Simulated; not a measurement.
# LaN (P4/nmm): notebook

Aim: see how the results for LaN move with the level of theory and the settings. Levels: PBE0, HSE06. Tasks: relaxation of cell and atoms.

All numbers are computed with an electronic-structure code; they aren't measurements. Logs are shortened: lines on timing, memory, paths and dates and some standing lists are left out, and cuts for length are marked.

**1. The structure**

Symmetry: P4/nmm, No. 129, tetragonal system. Conventional cell: a = 4.458 Å, b = 4.458 Å, c = 3.756 Å, α = 90.00°, β = 90.00°, γ = 90.00°. Around La (site symmetry 4mm) lie 4 N at 2.44 Å. Around N (site symmetry -4m2) lie 4 La at 2.44 Å.

The cell comes from a database or a generator and needn't be the stable form of this composition.

**2. Relaxation of cell and atoms, PBE0**

The input, input:

```
crystal:
  lattice:
    - [4.458485, 0.0, 0.0]
    - [0.0, 4.458485, 0.0]
    - [0.0, 0.0, 3.756109]
  atoms:
    - { symbol: La, position: [0.0, 0.5, 0.73851] }
    - { symbol: La, position: [0.5, 0.0, 0.26149] }
    - { symbol: "N", position: [0.0, 0.0, 0.0] }
    - { symbol: "N", position: [0.5, 0.5, 0.0] }
hamiltonian:
  xc: pbe0
  pseudopotentials: { kind: paw }
kpoints:
  mp_grid: { grid: [4, 4, 4] }
scf:
  occupations: { method: fermi_dirac, width: 0.05 }
output:
  forces: true
  stress: true
  eigenvalues: true
relax:
  f_tol: 0.01
  max_steps: 40
  cell: { stress_tol: 0.05 }
```

Potentials or basis: built-in PAW.

Output:

```text
GPUs: using 1 of 1 available (devices: 1).
Engine: dft, x86_64-unknown-linux-gnu
Pseudopotentials: kind: paw
Pseudopotential: La, paw, valence charge 11, recommended cutoff 420 eV (normal), La.paw
Pseudopotential: N, paw, valence charge 5, recommended cutoff 420 eV (normal), N.paw
Functional definition: PBE0
  parameter a = 0.25
  parameter kappa = 0.804
  parameter beta = 0.06672455060314922
  exchange = (1 - a)*pbe_x(kappa = kappa, mu = beta*pi^2/3) + a*exact_x
  correlation = pbe_c(beta = beta)
device memory: the entry about to start is reckoned to put 0.6 GiB on a device that reports 21.2 GiB free (of which the cap on the GPU budget leaves the run 18.0 GiB)
GPU FFT provider: cuFFT
GPU libraries: cuBLAS 13.8.2, cuFFT 12.4.0, cuSOLVER 12.3.4
Crystal: 4 atoms, lattice volume = 74.664 Å³
Basis set: ecut = 420 eV, 1469 PW (Γ), exchange–correlation on 60×60×54 points (8 copies of the dense FFT grid, shifted against one another)
Bands: 20, of which v1, the nominal top of the filled ones, is band 16 counted from 1 (15 counted from 0)
Symmetry: 16 space group operations
Space group: P4/nmm (ITA 129), of the structure as read, at distance tolerance 4.2e-5 Å
k-points: 18 of 64
Non-local potential: La, projectors of the file, l = 0: 3, l = 1: 2, l = 2: 2, l = 3: 3
Non-local potential: N, projectors of the file, l = 0: 2, l = 1: 2, l = 2: 1
PAW form: soft (Blöchl's): semilocal exchange-correlation on the pseudo side does not see the compensation charge
PAW frozen core: La, regenerated for the run's functional, and the local potential with it (the file was generated under x = pbe(κ = 0.804, μ = 0.2195149727645171), c = pbe(β = 0.06672455060314922))
PAW frozen core: N, regenerated for the run's functional, and the local potential with it (the file was generated under x = pbe(κ = 0.804, μ = 0.2195149727645171), c = pbe(β = 0.06672455060314922))
PAW one-centre angular grid: La, 590 points (default); XC on 64 Gauss nodes
PAW one-centre angular grid: N, 110 points (default); XC on 64 Gauss nodes
Initial density: superposition of atomic densities (neutral atoms: chi_scale 0, normalization atom), corrected by the library's trained network
Initial wavefunctions: pseudopotential atomic-orbital guess
GPU buffer pool allocated for 24300 grid points (all kernels)
GPU transforms: local potential and band sums: pruned to the plane-wave sphere, on 30×30×25
Functional: x = pbe(κ = 0.804, μ = 0.2195149727645171), c = pbe(β = 0.06672455060314922), warm-up for x = 0.75 pbe(κ = 0.804, μ = 0.2195149727645171) + 0.25 exact, c = pbe(β = 0.06672455060314922)
SCF iter   1: F=—  HF=-13272.882081 eV  |F-HF|=—  |Δ(HF+E_count)|=         —  Δρ=4.65e-3  dr2=1.00e-2  ethr=1.77e-3  ⟨swp⟩=6.4  Hψ=2051  notcnv=0
preconditioner: auto → none  [insulator: Δε(μ)=1.718 eV  Ē_g=11.617 eV  σ=0.050 eV  W_gap=1.00  n_scr=18 (ndim 8)  ℏωp=22.7 eV  f_vac=0.000  D(μ)=0.00/eV (n_scr^D=0)]
SCF iter   2: F=—  HF=-13272.885616 eV  |F-HF|=—  |Δ(HF+E_count)|=   3.53e-3  Δρ=2.08e-3  dr2=1.22e-3  ethr=3.13e-5  ⟨swp⟩=7.1  Hψ=1279  notcnv=0  defer=16
iter 3 solved again at ethr=3.38e-7 eV; its pass at ethr=3.81e-6 eV (dr2=1.08e-4 eV) is discarded
SCF iter   3: F=—  HF=-13272.886805 eV  |F-HF|=—  |Δ(HF+E_count)|=   1.19e-3  Δρ=5.52e-4  dr2=1.22e-4  ethr=3.38e-7  ⟨swp⟩=5.2  Hψ=1767  notcnv=0  defer=2
eigensolver tolerance schedule calibrated: the retry pair's looser diagonalisation under-reported the residual by θ = 0.11 (0.11/decade); ethr = c·dr2/N_el runs at the constant in force after the calibration composes with the one it found (an armed cap, an earlier calibration), c = 8.9e-2
SCF iter   4: F=—  HF=-13272.886918 eV  |F-HF|=—  |Δ(HF+E_count)|=   1.13e-4  Δρ=1.86e-4  dr2=3.36e-5  ethr=3.38e-7  ⟨swp⟩=5.2  Hψ=958  notcnv=0  defer=1
SCF iter   5: F=—  HF=-13272.886915 eV  |F-HF|=—  |Δ(HF+E_count)|=   3.20e-6  Δρ=3.78e-5  dr2=4.63e-7  ethr=9.38e-8  ⟨swp⟩=4.3  Hψ=858  notcnv=0  defer=1
SCF iter   6: F=—  HF=-13272.886916 eV  |F-HF|=—  |Δ(HF+E_count)|=   1.31e-6  Δρ=1.59e-5  dr2=2.92e-7  ethr=1.29e-9  ⟨swp⟩=5.7  Hψ=1348  notcnv=0
SCF iter   7: F=—  HF=-13272.886916 eV  |F-HF|=—  |Δ(HF+E_count)|=   6.19e-8  Δρ=9.12e-6  dr2=9.52e-8  ethr=8.14e-10  ⟨swp⟩=2.6  Hψ=662  notcnv=0
[... 247 lines left out ...]
SCF iter   4: F=—  HF=-13279.475900 eV  |F-HF|=—  |Δ(HF+E_count)|=   9.19e-7  Δρ=1.37e-5  dr2=1.41e-7  ethr=1.02e-10  ⟨swp⟩=7.4  Hψ=1585  notcnv=0  defer=66
SCF iter   5: F=—  HF=-13279.475900 eV  |F-HF|=—  |Δ(HF+E_count)|=   3.10e-8  Δρ=2.36e-6  dr2=3.27e-9  ethr=1.02e-10  ⟨swp⟩=7.2  Hψ=1327  notcnv=0  defer=57
SCF iter   6: F=—  HF=-13279.475900 eV  |F-HF|=—  |Δ(HF+E_count)|=  1.64e-10  Δρ=3.54e-7  dr2=9.83e-10  ethr=8.93e-12  ⟨swp⟩=6.3  Hψ=1124  notcnv=0  defer=39
SCF iter   7: F=—  HF=-13279.475900 eV  |F-HF|=—  |Δ(HF+E_count)|=   8.84e-9  Δρ=2.32e-6  dr2=4.56e-9  ethr=1.00e-12  ⟨swp⟩=8.4  Hψ=1601  notcnv=0
SCF iter   8: F=-13279.475900 eV  HF=-13279.475900 eV  |F-HF|=3.64e-12  |Δ(HF+E_count)|=   1.20e-9  Δρ=1.08e-7  dr2=2.61e-11  ethr=1.00e-12  ⟨swp⟩=5.8  Hψ=1101  notcnv=0
SCF 14 converged in 8 iterations: F = -13279.475900 eV  dr2 = 2.61e-11
  Residual-converged pass: ⟨swp⟩=3.8  Hψ=985  notcnv=0  max |occ|·‖R‖ = 1.3e-7 eV (tolerance 1.3e-7 eV)  dr2=2.60e-11  dr2_onsite=6.88e-13  max |Δocc| = 3.3e-19
hybrid outer 1: dexx = +1.065e-6 eV, tail = 1.75e-8 eV
GPU FFT provider: cuFFT
GPU libraries: cuBLAS 13.8.2, cuFFT 12.4.0, cuSOLVER 12.3.4
GPU buffer pool allocated for 22500 grid points (all kernels)
GPU transforms: local potential and band sums: pruned to the plane-wave sphere, on 30×30×25
Exchange kernel: α = 0.2500, full range, Wigner–Seitz truncation, v(0) = 9554.4066 eV·Å³, q-mesh 4×4×4, nearest image of the exchange supercell L = 14.86 Å, pair-density grid 24×24×18, without the augmentation charges, whose exchange is taken in its separable form by FFT convolution over the k-point mesh (sized by the pseudopotential files, 30×30×25 at the most), smooth part of the exact exchange by density-matrix convolution in up to 2.55 GiB of GPU memory as planned if the GPU has room (build and FFT work areas not counted)
Frozen-core exchange: fock
SCF iter   1: F=—  HF=-13279.475901 eV  |F-HF|=—  |Δ(HF+E_count)|=         —  Δρ=5.45e-7  dr2=1.25e-10  ethr=2.73e-10  ⟨swp⟩=17.6  Hψ=1611  notcnv=6
preconditioner: auto → none  [insulator: Δε(μ)=3.104 eV  Ē_g=14.522 eV  σ=0.050 eV  W_gap=1.00  n_scr=18 (ndim 8)  ℏωp=23.0 eV  f_vac=0.000  D(μ)=0.00/eV (n_scr^D=0)]
SCF iter   2: F=-13279.475901 eV  HF=-13279.475901 eV  |F-HF|=3.64e-12  |Δ(HF+E_count)|=  3.24e-10  Δρ=1.85e-7  dr2=2.93e-11  ethr=1.00e-12  ⟨swp⟩=4.8  Hψ=1021  notcnv=0
SCF 15 converged in 2 iterations: F = -13279.475901 eV  dr2 = 2.93e-11
  Residual-converged pass: ⟨swp⟩=4.0  Hψ=1070  notcnv=0  max |occ|·‖R‖ = 1.2e-7 eV (tolerance 1.3e-7 eV)  dr2=2.87e-11  dr2_onsite=5.20e-13  max |Δocc| = 7.3e-24
hybrid outer 2: dexx = +1.104e-10 eV, tail = 6.42e-11 eV, Δε = 1.81e-5 eV (about 1.82e-6 eV left of the loop's levels), ΔF = 1.35e-5 eV/Å (tail 1.25e-5)
relax step   5: F+E_penalty+E_count = -13279.47590069 eV  Δ(F+E_penalty+E_count) = +1.417e-3 eV  max|allowed force component| = 4.782e-3 eV/Å  Δτ_max = 0.0000 Å  P = -0.036 GPa  Ω = 73.100 Å³  stress off target by 4.22e-2 GPa  SCF on the basis re-selected at this cell (its energy is not comparable with the rows above)  (10 SCF iters)
basis re-selected at this cell: Δ(F+E_penalty+E_count) = +1.417e-3 eV, ΔP = -0.038 GPa vs the last step (what re-selecting the basis moved, of the pressure what is left beyond the Pulay correction that the steps carried, after the strain that the cell walked since its last selection, with what the two solves' SCF thresholds leave and, on support functions, any second-order correction that the steps lacked; it is no measure of the basis error at this ecutwfc). The dense FFT grid was sized anew with the basis: this SCF ran on 30×30×25 points, the steps before it on 30×30×27, so part of this shift can come from that change (see relax.cell in the input reference). This SCF's stress stands 4.22e-2 GPa from its target on what of the cell is left free (relax.cell.stress_tol is 5.00e-2 GPa) and its largest allowed force component is 4.78e-3 eV/Å (relax.f_tol is 1.00e-2 eV/Å): within both
hybrid SCF converged: 2 outer / 10 inner (+0 warm-up), last move |dexx| = 1.10e-10 eV, tail = 6.42e-11 eV
Stability not checked: this state was not tested for a lower state beside it, because the functional holds exact exchange (a hybrid, or Hartree-Fock), whose exchange loop this test does not read (fock_operator; see scf.lower_state_search)
Free energy (F): -13279.475901 eV
Frozen-core exchange: fock
Harris-Foulkes:  -13279.475901 eV  (|F-HF|=3.64e-12)
Internal energy: -13279.475901 eV  (E = F + TS)
E sigma→0 (E₀):  -13279.475901 eV
Fermi energy:    12.902583 eV
--- Per-component energies (eV) ---
  E_band       = -42.952563
  E_kinetic    = 647.814366
  E_local      = -876.802230  (includes V_loc(G=0)·N_el)
  E_nonlocal   = 278.223886
  E_hartree    = 290.836952
  E_xc         = -311.652767
  E_vxc        = -350.417134  (∫ρ·V_xc dr)
  E_exx        = -83.760658  (= α·E_x^exact, valence–valence)
  E_paw        = -11098.954516  (= ΣΔE_a)
  E_vpaw       = -155.924197  (= ΣTr[D̂ρ^β])
  E_aug_tail   = 0.000175  (compensation charges beyond the density's cutoff)
  E_ewald      = -2124.787138
  E_core_change = -0.393972  (= ΣΔE_core)
  E_smearing   = -0.000000  (= −TS)
  E_closure    = -0.000000  (closes the sum)
  Σ components = -13279.475901   (vs F -13279.475901, Δ=0.00e0)
--- Forces (eV/Å), atoms counted from 1 ---
  atom   1  La    -0.00000000     0.00000000    -0.00478221
  atom   2  La     0.00000000    -0.00000000     0.00478221
  atom   3  N      0.00000000     0.00000000    -0.00000000
  atom   4  N     -0.00000000    -0.00000000     0.00000000
  max |Σ_I F_I| component: 0.00e0 eV/Å
--- Stress (GPa, compression-positive) ---
       -0.042240       0.000000      -0.000000
        0.000000      -0.042240       0.000000
       -0.000000       0.000000      -0.022129
  P = ⅓ Tr σ = -0.0355 GPa (-0.355 kbar)
--- Band table (eV; the first three rows and the last of 18) ---
  k-point 0: bands = ["-22.4526", "-21.9734", "-5.7348", "-5.7348", "-5.6322", "-4.3432", "-4.3432", "-4.2138", "-2.6212", "-1.5643", "8.0207", "9.8512", "9.8512", "10.0242", "10.9763", "10.9763", "14.4203", "14.7533", "16.0211", "16.8331"]
  k-point 1: bands = ["-22.3434", "-22.0003", "-6.0892", "-5.4930", "-5.4930", "-4.8792", "-4.4929", "-4.4929", "-2.5043", "-1.0794", "8.1809", "8.7924", "9.2769", "9.2769", "10.4092", "10.4092", "14.9065", "15.7480", "17.3117", "17.3897"]
  k-point 2: bands = ["-22.1363", "-22.1237", "-6.4837", "-5.4316", "-4.9673", "-4.9673", "-4.9279", "-4.9279", "-2.3800", "-0.6996", "7.8870", "7.9949", "8.9082", "8.9082", "9.7553", "9.7553", "16.0489", "16.3522", "17.8001", "17.8164"]
  k-point 17: bands = ["-22.0881", "-22.0881", "-6.4989", "-6.4989", "-5.6034", "-5.6034", "-5.2135", "-5.2135", "0.3203", "0.3203", "9.3543", "9.3543", "9.8291", "9.8291", "9.9232", "9.9232", "15.9602", "15.9602", "16.0605", "16.0605"]
--- Relaxed structure (4 steps of the walk, 3 accepted, 1 SCFs on fresh bases) ---
  F+E_penalty+E_count = -13279.47590069 eV   max|allowed force component| = 4.782e-3 eV/Å   (the final SCF, on the basis selected at the relaxed cell)
  cell:  # Å, volume = 73.0998 Å³
    - [4.435613817049766, -1.2744913062740613e-35, 2.752901221551972e-33]
    - [-3.823473918822184e-35, 4.435613817049766, -5.097965225096245e-35]
    - [2.319217638812816e-33, -4.2948474792829924e-35, 3.7154247570273187]
  atoms:
    - { symbol: La, position: [4.3196959155121956e-35, 0.49999999999999994, 0.7367199187155588] }
    - { symbol: La, position: [0.49999999999999994, 0.0, 0.2632800812844412] }
    - { symbol: N, position: [1.0799239788780472e-34, -1.8111358157653425e-71, 1.4432517433407057e-20] }
    - { symbol: N, position: [0.49999999999999994, 0.49999999999999994, 1.4432517433406028e-20] }
```

It took 1.9 min on 1 × NVIDIA H100 80GB HBM3 with 2 threads of AMD EPYC 7R13 (Zen 3), shared host; peak memory 2.2 GiB.

What came out:

```
Free energy                            : -13279.4759 eV
Relaxed volume                         : 18.27 Å³/atom
Relaxed cell                           : a = 4.436 Å, b = 4.436 Å, c = 3.715 Å, α = 90.00°, β = 90.00°, γ = 90.00°
Space group after relaxing (to 0.05 Å) : P4/nmm (No. 129)
Energy gained by relaxing              : 2.1 meV/atom
Ionic steps                            : 4
Pressure after relaxing                : 0.0 GPa
Largest force after relaxing           : 0.005 eV/Å
Band gap on the k mesh                 : 3.10 eV, indirect (least direct gap 3.44 eV)
```

Forces in eV/Å, atoms in the order of the input:
```
La   0.000  0.000 -0.005
La   0.000  0.000  0.005
N    0.000  0.000  0.000
N    0.000  0.000  0.000
```

The path:
```
step  energy change (eV)  largest force (eV/Å)  volume (Å³)
   1              0.0000                0.1863        74.66
   2             -0.0098                0.0156        73.10
   3             -0.0098                0.0048        73.10
   4             -0.0084                0.0048        73.10
```

Final structure:
```yaml
crystal:
  lattice:
    - [4.43561, 0.00000, 0.00000]
    - [0.00000, 4.43561, 0.00000]
    - [0.00000, 0.00000, 3.71542]
  atoms:
    - { symbol: La, position: [0.00000, 0.50000, 0.73672] }
    - { symbol: La, position: [0.50000, 0.00000, 0.26328] }
    - { symbol: N, position: [0.00000, 0.00000, 0.00000] }
    - { symbol: N, position: [0.50000, 0.50000, 0.00000] }
```

Caveat: the magnetic or orbital state may not be the lowest; the plane-wave basis is chosen anew once the cell has moved, so the energies of steps on either side of that aren't comparable; spin-orbit coupling is left out, which moves the levels of the heavy elements; the PAW data sets come from PBE, with cores solved anew for the run's functional, which leaves a small shift of forces and pressure.

(Continued in part 2 of 2.)
